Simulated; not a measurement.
PbSe: the effect of functional

PbSe, a slab with vacuum:

```
Pb Se
1.0
     4.41489    0.00000    0.00000
    -0.01031    4.41488    0.00000
    -2.20229   -2.20744   12.00080
Pb Se
2 2
Direct
  0.80684 0.80730 0.61844
  0.18545 0.19981 0.38238
  0.28733 0.32315 0.62319
  0.68427 0.69990 0.37796
```

Alike in all runs:

| Item | Value |
| --- | --- |
| Program | unnamed code |
| Task | band structure |
| Potentials or basis | all-electron LAPW, scalar-relativistic |
| Basis error allowed | 0.002 eV/atom |
| k mesh | 6 × 6 × 3 |
| Occupations | fermi-dirac, width 0.05 eV |
| Spin | no spin polarisation |

| functional | cutoff | gap on the mesh (eV) | largest force (eV/Å) |
| --- | --- | --- | --- |
| PBE | 201 eV (chosen from the basis error) | 1.56 | 0.25 |
| LDA | 202 eV (chosen from the basis error) | 1.46 | 0.57 |
| PBEsol | 202 eV (chosen from the basis error) | ? | ? |
| r2SCAN | 201 eV (chosen from the basis error) | 1.87 | 0.39 |

Problem. What does the run with functional PBEsol give?

Solution. gap on the mesh 1.51 eV; largest force 0.46 eV/Å.

Caveats: spin-orbit coupling is left out, which as a rule narrows the gap of such compounds by several tenths of an eV.

A k mesh can miss the band edges.

Wall times with 4 atoms in the input: PBEsol band structure, 4.4 min; LDA band structure, 4.5 min; PBE band structure, 4.6 min; r2SCAN band structure, 4.8 min. They ran on 2 threads of Intel Xeon at 2.5 GHz (Skylake/Cascade Lake). Each time covers all that its run computed. The hosts were shared with other jobs. The program was a development build.
